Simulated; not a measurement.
Crystal: NbB2.

```
Nb B
1.0
     3.08600    0.00000    0.00000
    -1.54300    2.67255    0.00000
     0.00000    0.00000    3.30600
Nb B
1 2
Direct
  0.00000 0.00000 0.00000
  0.66667 0.33333 0.50000
  0.33333 0.66667 0.50000
```

Base run:

```yaml
Program: an electronic-structure code
Functional: LDA
Potentials_or_basis: all-electron LAPW, scalar-relativistic
Cutoff: 274 eV (chosen from the basis error)
Basis_error_allowed: 0.002 eV/atom
k_mesh: 10 × 10 × 8
Occupations: fermi-dirac, width 0.05 eV
Spin: no spin polarisation
```

Its results: pressure -5.1 GPa.

**Question.** The run is repeated on the same cell with these changes: functional from LDA to PBEsol. What comes out?

**Answer.** Pressure 0.4 GPa.

PBEsol binds less tightly than LDA, so the same cell stands under more pressure.

Time and hardware: of two timed runs behind this (inputs of 3 atoms), the shorter took 18 s of wall time and the longer 20 s, on 2 threads of AMD EPYC 7571. The hosts were shared with other jobs. The program was a development build.
